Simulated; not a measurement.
# ZnPt under changes of volume

One of the cells (14.395 Å³/atom); the others are scaled copies at fixed shape and fractional positions:

```
Pt Zn
1.0
     2.86400    0.00000    0.00000
     0.00000    2.86400    0.00000
     0.00000    0.00000    3.51000
Pt Zn
1 1
Cartesian
  0.0000 0.0000 0.0000
  1.4320 1.4320 1.7550
```

- Program: an electronic-structure code
- Functional: PBE
- Potentials or basis: built-in PAW
- Cutoff: 420 eV (not typed: the program's choice for these potentials)
- k mesh: 9 × 9 × 8
- Occupations: fermi-dirac, width 0.05 eV
- Spin: no spin polarisation

```tsv
volume (Å³/atom)	energy over the lowest point (meV/atom)	pressure (GPa)
13.532	49.73	16.2
13.820	?	?
14.107	9.48	6.6
14.395	1.36	2.6
14.683	0.00	-1.0
14.971	4.64	-4.1
15.259	14.58	-6.9
```

Problem. What does the run at 13.820 Å³/atom give?

Solution. Energy over the lowest point 25.27 meV/atom; pressure 11.1 GPa.

Worked out: A Birch-Murnaghan fit of order 3 (a polynomial in V^(-2/3)) to the other rows has its minimum at 14.60 Å³/atom with B0 = V·E''(V) = 175 GPa and B' = 5.3 at fixed shape and positions, which overstates the stiffness. It gives 25.24 meV/atom at 13.820 Å³/atom, against the run's 25.27, and -dE/dV = 11.1 GPa, against 11.1.

Energies are extrapolated to zero smearing.

Cost: 7 timed runs behind this (PBE single point; inputs of 2 atoms) took 0.85 to 1.1 s of wall time each (median 0.9 s), on 2 threads of Arm Neoverse V2. Launch command: `dft run input.yaml --threads 2 --pin off --max-ram 5120MiB --backend cpu --events-out ev --progress --plain --runs-dir out`. The hosts were shared, so the times are rough. The program was a development build.
